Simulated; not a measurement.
Starting structure of a cell relaxation (symmetry kept):

```
Si O
1.0
     8.27706    0.00000    0.00000
     0.00000    4.40434    2.48102
     0.00000   -4.40434    2.48102
Si O
4 8
Direct
  0.93733 0.66867 0.34024
  0.43733 0.34024 0.66867
  0.56267 0.66867 0.34024
  0.06267 0.34024 0.66867
  0.00000 0.60342 0.60342
  0.54332 0.03193 0.46533
  0.25000 0.26123 0.57361
  0.45668 0.46533 0.03193
  0.75000 0.57361 0.26123
  0.04332 0.46533 0.03193
  0.50000 0.60342 0.60342
  0.95668 0.03193 0.46533
```

Computed with an electronic-structure code, DFT r2SCAN, scalar-relativistic, plane waves, PAW.

Cutoff 500 eV; k points 4×6×6 on the computed 12-atom cell (Γ-centred); Gaussian smearing, width 0.02 eV; no spin polarisation.

Task: What does it relax to?

Result: The volume goes up by 0.05 Å³/atom to 15.12 Å³/atom, and the energy changes by under 0.1 meV/atom. Final structure:
Space group Ama2 (No. 40). a = 8.291 Å, b = 8.793 Å, c = 4.977 Å, α = 90.00°, β = 90.00°, γ = 90.00°
```csv
atom,site,symmetry,x,y,z
Si,8c,1,0.9373,0.3355,0.9955
O,4a,..2,0.0000,0.0000,0.3969
O,8c,1,0.5421,0.2161,0.7524
O,4b,m..,0.2500,0.1572,0.5803
```

This form isn't the usual stable structure of the compound.

Time and hardware: a run of the r2SCAN cell relaxation behind this (12 atoms in its input) took 1.8 min of wall time on 2 threads of Intel Xeon Platinum 8375C (Ice Lake), with a peak memory of 1 GiB. The host was shared with other jobs. The program was a development build.
